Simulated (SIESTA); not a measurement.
Write the native input for SIESTA 5.4.2 that does the following.

```yaml
Task: band structure
Functional: PBE
Potentials_or_basis: PseudoDojo 0.4 standard (PBE files)
Basis: SZ (energy shift 0.003 Ry)
Grid_cutoff: 800 Ry
Energy_shift: 0.003 Ry
k_mesh: 11 × 11 × 1
Occupations: fermi-dirac, width 0.05 eV
Spin: no spin polarisation
dipole_correction: yes
```

Slab: Ir2Ru3, a slab with vacuum.

```
CELL_PARAMETERS angstrom
2.72491 0.00000 0.00000
-1.36246 2.35984 0.00000
0.00000 0.00000 23.66140
ATOMIC_POSITIONS crystal
Ru 0.66667 0.33333 0.31697
Ir 0.00000 0.00000 0.40849
Ru 0.66667 0.33333 0.50000
Ir 0.00000 0.00000 0.59151
Ru 0.66667 0.33333 0.68303
```

The input as run:

Ir2Ru3.fdf

```
SystemName                      Ir2Ru3
SystemLabel                     Ir2Ru3
NumberOfSpecies                 2
NumberOfAtoms                   5
%block ChemicalSpeciesLabel
  1  44 Ru
  2  77 Ir
%endblock ChemicalSpeciesLabel

UseStructFile                   true

%block kgrid.MonkhorstPack
   11   0   0  0.0
    0  11   0  0.0
    0   0   1  0.0
%endblock kgrid.MonkhorstPack
XC.Functional                   GGA
XC.Authors                      PBE
PAO.BasisSize                   SZ
PAO.EnergyShift                 0.003 Ry
Mesh.Cutoff                     800 Ry
OccupationFunction              FD
ElectronicTemperature           0.05 eV
Slab.DipoleCorrection           vacuum
MaxSCFIterations                120
SCF.MustConverge                false
SCF.Mixer.Method                Pulay
SCF.Mixer.Weight                0.25
SCF.Mixer.History               8
SCF.DM.Tolerance                5.0e-05
SCF.H.Tolerance                 1.0e-03 eV
WriteForces                     true
Charge.Mulliken                 end
BandLinesScale                  ReciprocalLatticeVectors
%block BandLines
    1    0.000000   0.000000   0.000000  \Gamma
   14    0.500000   0.000000   0.000000  M
    8    0.333333   0.333333   0.000000  K
   16    0.000000   0.000000   0.000000  \Gamma
    2    0.000000   0.000000   0.500000  A
   14    0.500000   0.000000   0.500000  L
    8    0.333333   0.333333   0.500000  H
   16    0.000000   0.000000   0.500000  A
    1    0.500000   0.000000   0.500000  L
    2    0.500000   0.000000   0.000000  M
    1    0.333333   0.333333   0.000000  K
    2    0.333333   0.333333   0.500000  H
%endblock BandLines
```

Ir2Ru3.STRUCT_IN

```
   2.7249110840     0.0000000000     0.0000000000
  -1.3624555420     2.3598422218     0.0000000000
   0.0000000000     0.0000000000    23.6613952892
5
1  44    0.6666666700     0.3333333400     0.3169720090
2  77    0.0000000000     0.0000000000     0.4084860045
1  44    0.6666666700     0.3333333400     0.5000000000
2  77    0.0000000000     0.0000000000     0.5915139955
1  44    0.6666666700     0.3333333400     0.6830279910
```

Potentials or basis: PseudoDojo 0.4 standard (PBE files), SZ (energy shift 0.003 Ry).

Run with:

```console
$ siesta Ir2Ru3.fdf > Ir2Ru3.out 2>&1
```

Results of the run:

```json
{
  "Largest force": "0.169 eV/Å",
  "Band gap on the k mesh": "none (metal or under the smearing width)"
}
```

Caveat: the basis has no polarisation orbitals; the valence orbitals were made in a potential fitted to the semicore shell under them, which widens gaps by tenths of an eV or more; spin-orbit coupling is left out, which moves the levels of the heavy elements; the basis of atomic orbitals isn't converged, which shifts pressures, moduli and gaps.

Wall time 63 s on 1 thread of Arm Neoverse V2 (shared host), peak memory 0.42 GiB.
